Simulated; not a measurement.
HfH₂ under compression: one row to predict

It was relaxed at this level from a cell as deposited in COD.

Theory: DFT PBE, scalar-relativistic, plane waves, PAW. Settings of the last relaxation (3-atom cell): 420 eV, 18×18×18 k points, Gaussian smearing of 0.10 eV, no spin polarisation.

```cif
data_structure
_symmetry_space_group_name_H-M 'I4/mmm'
_symmetry_Int_Tables_number 139
_cell_length_a 3.4938
_cell_length_b 3.4938
_cell_length_c 4.3018
_cell_angle_alpha 90.000
_cell_angle_beta 90.000
_cell_angle_gamma 90.000
_cell_volume 52.51
loop_
_atom_site_label
_atom_site_type_symbol
_atom_site_symmetry_multiplicity
_atom_site_Wyckoff_symbol
_atom_site_fract_x
_atom_site_fract_y
_atom_site_fract_z
_atom_site_occupancy
Hf1 Hf 2 a 0.00000 0.00000 0.00000 1
H1 H 4 d 0.00000 0.50000 0.25000 1
```

The cell was set to several volumes, with shape and atoms relaxed at each where symmetry leaves them free. Pressure is positive in compression, and energies count from the lowest row. No row has a gap on its mesh.

```
row  V (Å³/atom)  P (GPa)  ΔE (meV/atom)
  1        7.702    23.17           68.4
  2        7.964    16.06           36.5
  3        8.227        ?              ?
  4        8.489     4.58            3.6
  5        8.752    -0.03            0.0
  6        9.014    -4.03            3.4
  7        9.277    -7.51           13.0
  8        9.627   -11.43           33.9
```

**Question.** Find B = −V·ΔP/ΔV from rows 4 and 6 and from rows 1 and 2, and from the two its slope B′ and its value B0 at zero pressure.

**Answer.** Rows 4 and 6 give −(8.489 + 9.014)/2 × (-4.03 − (4.58))/(9.014 − 8.489) = 143.5 GPa at a mean pressure of 0.27 GPa. Rows 1 and 2 give −(7.702 + 7.964)/2 × (16.06 − (23.17))/(7.964 − 7.702) = 212.6 GPa at a mean pressure of 19.62 GPa. So B′ = (212.6 − 143.5)/(19.62 − (0.27)) = 3.57 and B0 = 143.5 − 3.57 × (0.27) = 142.5 GPa. A third-order Birch–Murnaghan fit to all the energies gives B0 = 143.3 GPa and B′ = 3.7.

**Question.** Estimate the pressure and energy of row 3.

**Answer.** From row 5, V0 = 8.752 × (1 + (-0.03)/142.5) = 8.750 Å³/atom. Murnaghan's form P = (B0/B′)·[(V0/V)^B′ − 1] gives (142.5/3.57) × [(8.750/8.227)^3.57 − 1] = 9.82 GPa; the computed pressure is 9.90 GPa, so the estimate is off by -0.08 GPa. The work of compression from row 4, with the mean of the two pressures, gives ΔE = 3.6 + (9.82 + 4.58)/2 × (8.489 − 8.227)/160.2 × 1000 = 15.4 meV/atom (1 eV/Å³ = 160.2 GPa); the computed value is 15.3 meV/atom.

These runs have no spin–orbit coupling, which can matter for Hf. All volumes keep the k mesh of the relaxed cell. A later test with randomly moved atoms came back to the same energy, though modes that don't fit the test's cell weren't probed.

Wall time of the runs with 3 atoms in the input, where recorded: PBE fixed-volume relaxation (7 runs), 37 to 49 s each; PBE cell relaxation, 59 s. They ran on one thread of Intel Xeon Platinum 8259CL (Skylake/Cascade Lake). Launch command: `dft run input.yaml --threads 1 --pin off --max-ram 2560MiB --backend cpu --events-out ev --progress --plain --runs-dir out`. Each time covers all that its run computed. The hosts were shared, so the times are rough. The program was a development build.
